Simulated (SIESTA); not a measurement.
The system is CrSiTe3.

```xyz
10
Lattice="3.4153 1.9718 7.2577 -3.4153 1.9718 7.2577 0.0000 -3.9436 7.2577" Properties=species:S:1:pos:R:3 pbc="T T T"
Te    1.2367   -1.8239    8.9892
Te   -2.1978   -0.1590    8.9892
Te    0.9612    1.9829    8.9892
Te   -0.9612   -1.9829   12.7838
Te    2.1978    0.1590   12.7838
Te   -1.2367    1.8239   12.7838
Cr    0.0000    0.0000   14.5049
Cr    0.0000    0.0000    7.2681
Si    0.0000    0.0000    1.1366
Si    0.0000    0.0000   20.6364
```

The cell is a database's computed one.

Base run:

- Program: SIESTA 5.4.2
- Functional: PBEsol
- Potentials or basis: PseudoDojo 0.4 standard (PBEsol files)
- Basis: DZP (energy shift 0.003 Ry; two zetas on semicore shells)
- Grid cutoff: 800 Ry
- Energy shift: 0.003 Ry
- k mesh: 5 × 5 × 5
- Occupations: fermi-dirac, width 0.05 eV
- Spin: collinear spin, ferromagnetic start
- Starting moments: [0.0, 0.0, 0.0, 0.0, 0.0, 0.0, 3.0, 3.0, 0.0, 0.0] μB

Its results: band gap on the k mesh 0.45 eV, indirect (least direct gap 0.80 eV); pressure -1.3 GPa; net moment 6.00 μB per cell; site moments Te -0.23; Cr +3.68; Si +0.02 μB; largest force 0.320 eV/Å.

Q: The run is repeated on the same cell with these changes: functional from PBEsol to LDA; potentials or basis from PseudoDojo 0.4 standard (PBEsol files) to PseudoDojo 0.4 standard (LDA files). What comes out?

A: Band gap on the k mesh 0.44 eV, indirect (least direct gap 0.74 eV); pressure -2.9 GPa; net moment 6.00 μB per cell; site moments Te -0.20; Cr +3.57; Si +0.02 μB; largest force 0.379 eV/Å.

Caveats: spin-orbit coupling is left out, which moves the levels of the heavy elements; the basis of atomic orbitals isn't converged, which shifts pressures, moduli and gaps; only a ferromagnetic start was run, and an antiferromagnetic order may lie lower in energy.

A k mesh can miss the band edges.

Wall-clock times with 10 atoms in the input: LDA band structure, 9.3 min; PBEsol band structure, 10 min. They ran on one thread of Arm Neoverse V2. Launch command: `siesta CrSiTe3.fdf > CrSiTe3.out 2>&1`. This isn't a like-for-like benchmark. The hosts were shared with other jobs, which can slow a run.
